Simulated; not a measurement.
**BiIO: single run**

The input file (plane waves):

```yaml
crystal:
  lattice:
    - [3.95134564, 0.0, 0.0]
    - [0.0, 3.95134564, 0.0]
    - [0.0, 0.0, 9.05190323]
  atoms:
    - { symbol: Bi, position: [0.0, 0.5, 0.132] }
    - { symbol: Bi, position: [0.5, 0.0, 0.868] }
    - { symbol: O, position: [0.0, 0.0, 0.0] }
    - { symbol: O, position: [0.5, 0.5, 0.0] }
    - { symbol: I, position: [0.0, 0.5, 0.668] }
    - { symbol: I, position: [0.5, 0.0, 0.332] }
  symmetry: { tolerance: 0.0003 }
kpoints:
  mp_grid: { grid: [5, 5, 2], shift: [0.5, 0.5, 0.5] }
magnetization:
  spin_polarized: false
scf:
  occupations: { method: methfessel_paxton, width: 0.0191 }
hamiltonian:
  pseudopotentials: { kind: paw }
  xc: r2scan
basis:
  ecutwfc: 500
output:
  forces: true
  stress: true
  eigenvalues: true
  write_density: true
  write_potential: true
  elf: true
  volumetric_format: npy
```

Launch command:

```bash
dft run input.yaml --threads 1 --pin off --max-ram 2560MiB --backend cpu --events-out ev --progress --plain --runs-dir out
```

Origin of the cell: a database entry, scaled a little.

Output (shortened):

```
Pseudopotentials: kind: paw
Pseudopotential: Bi, paw, valence charge 15, recommended cutoff 500 eV (meta_gga), Bi.paw
Pseudopotential: O, paw, valence charge 6, recommended cutoff 500 eV (meta_gga), O.paw
Pseudopotential: I, paw, valence charge 17, recommended cutoff 500 eV (meta_gga), I.paw
Functional definition: r2SCAN
  exchange = r2scan_x(k0 = k0, k1 = k1, a1 = a1)
  correlation = r2scan_c
Crystal: 6 atoms, lattice volume = 141.329 Å³
Basis set: ecut = 500 eV, 3545 PW (Γ), exchange–correlation on 120×120×288 points (64 copies of the dense FFT grid, shifted against one another)
Bands: 46, of which v1, the nominal top of the filled ones, is band 38 counted from 1 (37 counted from 0)
Symmetry: 16 space group operations
[… 11 lines left out …]
Initial density: superposition of atomic densities (neutral atoms: chi_scale 0, normalization atom), corrected by the library's trained network
Functional: x = r2scan, c = r2scan; τ floored in thin density (d = 2e-4 eV/Å³)
SCF iter   1: F=—  HF=-41016.227538 eV  Δρ=5.84e-3  dr2=5.28e-2  dr2_τ=1.21e-1  defer=1
SCF iter   2: F=—  HF=-41016.307399 eV  S|Δr|=    0.00e0  Δρ=3.34e-3  dr2=9.39e-3  dr2_τ=1.37e-3  defer=14
SCF iter   3: F=—  HF=-41016.308324 eV  S|Δr|=    0.00e0  Δρ=1.15e-3  dr2=2.04e-3  dr2_τ=1.94e-4  defer=14
SCF iter   4: F=—  HF=-41016.308478 eV  S|Δr|=    0.00e0  Δρ=4.74e-4  dr2=3.69e-4  dr2_τ=2.16e-5  defer=14
SCF iter   5: F=—  HF=-41016.308454 eV  S|Δr|=    0.00e0  Δρ=1.02e-4  dr2=1.68e-5  dr2_τ=7.74e-7  defer=14
SCF iter   6: F=—  HF=-41016.308465 eV  S|Δr|=    0.00e0  Δρ=4.74e-5  dr2=3.05e-6  dr2_τ=1.29e-7  defer=14
SCF iter   7: F=—  HF=-41016.308467 eV  S|Δr|=    0.00e0  Δρ=1.10e-5  dr2=1.84e-7  dr2_τ=1.30e-8  defer=14
SCF iter   8: F=-41016.308467 eV  HF=-41016.308467 eV  S|Δr|=    0.00e0  Δρ=1.59e-6  dr2=3.11e-9  dr2_τ=3.22e-10
SCF 1 converged in 8 iterations: F = -41016.308467 eV  dr2 = 3.11e-9
SCF converged after 8 iterations
Stability not checked: this state was not tested for a lower state beside it, because cold or Methfessel-Paxton smearing, or corrected tetrahedra, fill the levels in a way that the test cannot read (fill_not_monotonic; […]
Free energy (F): -41016.308467 eV
Harris-Foulkes:  -41016.308467 eV  (|F-HF|=1.96e-9)
Internal energy: -41016.308467 eV  (E = F + TS)
E sigma→0 (E₀):  -41016.308467 eV
Fermi energy:    10.023537 eV
--- Per-component energies (eV) ---
  E_band       = -916.172951
  E_kinetic    = 1334.075502
  E_local      = -7872.030466  (includes V_loc(G=0)·N_el)
  E_nonlocal   = 1045.485682
  E_hartree    = 3426.865489
  E_xc         = -674.797069
  E_vxc        = -807.953301  (∫ρ·V_xc dr)
  E_paw        = -31373.904558  (= ΣΔE_a)
  E_vpaw       = -1519.972101  (= ΣTr[D̂ρ^β])
  E_aug_tail   = 0.001455  (compensation charges beyond the density's cutoff)
  E_vtau       = 50.487692  (kinetic-family band-sum trace: ∫τ·v_τ [+ j·A + Jᵃ·Aᵃ] dr)
  E_ewald      = -6903.837821
  E_core_change = 1.833319  (= ΣΔE_core)
  E_smearing   = -0.000000  (= −TS)
  Σ components = -41016.308467   (vs F -41016.308467, Δ=0.00e0)
--- Forces (eV/Å), atoms counted from 1 ---
  atom   1  Bi     0.000000     0.000000     0.480130
  atom   2  Bi     0.000000     0.000000    -0.480130
  atom   3  O      0.000000     0.000000    -0.000000
  atom   4  O      0.000000     0.000000     0.000000
  atom   5  I      0.000000     0.000000    -0.180563
  atom   6  I      0.000000     0.000000     0.180563
  max |Σ_I F_I| component: 0.00e0 eV/Å
--- Stress (GPa, compression-positive) ---
        4.386316       0.000000       0.000000
        0.000000       4.386316       0.000000
        0.000000       0.000000       4.215144
  P = ⅓ Tr σ = 4.3293 GPa (43.293 kbar)
```

Caveats: no spin-orbit coupling, though heavy elements are present.

It ran for 7.2 s on 1 thread of Intel(R) Xeon(R) Platinum 8488C (Sapphire Rapids), with other jobs on the host, peak memory 0.73 GiB, from the program's own first density.
